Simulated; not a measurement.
# Bands of MgTl

```
Mg Tl
1.0
     3.63780    0.00000    0.00000
     0.00000    3.63780    0.00000
     0.00000    0.00000    3.63780
Mg Tl
1 1
Direct
  0.00000 0.00000 0.00000
  0.50000 0.50000 0.50000
```

Atom numbers follow the list: Mg1, Tl2.

Structure from Materials Project entry mp-11498 (possibly hypothetical), not relaxed further.

The calculation used DFT, PBE, all-electron LAPW, Dirac equation with spin-orbit coupling.

Settings: a Γ-centred 11×11×11 k mesh, Fermi–Dirac smearing of 0.08 eV, basis error target 1 meV/atom, no spin polarisation.

Points in fractions of the reciprocal vectors of this cell: Γ (0, 0, 0), X (0, 0.5, 0), M (0.5, 0.5, 0), R (0.5, 0.5, 0.5). The path joins them by straight lines in the order Γ–X–M–Γ–R–X–R–M; legs that retrace an earlier one aren't tabulated. Energies are in eV from the Fermi level.

Q: List the levels at Γ between -8 and 2 eV.

A: 1.56 (×2).

Q: List the levels at X between -8 and 2 eV.

A: -7.26 (×2), -4.90 (×2).

Q: List the levels at R between -8 and 2 eV.

A: -3.54 (×2), -1.15 (×2), 0.15 (×4).

Q: What is the band gap?

A: none: bands cross the Fermi level, a metal.

The run behind this (2 atoms in its input) took 59 s of wall time on one thread of Intel Xeon 6975P-C (Granite Rapids). Launch command: `dft run input.yaml --threads 1 --pin off --max-ram 2048MiB --backend cpu --events-out ev --progress --plain --runs-dir out`. The host was shared, and the program was a development build.
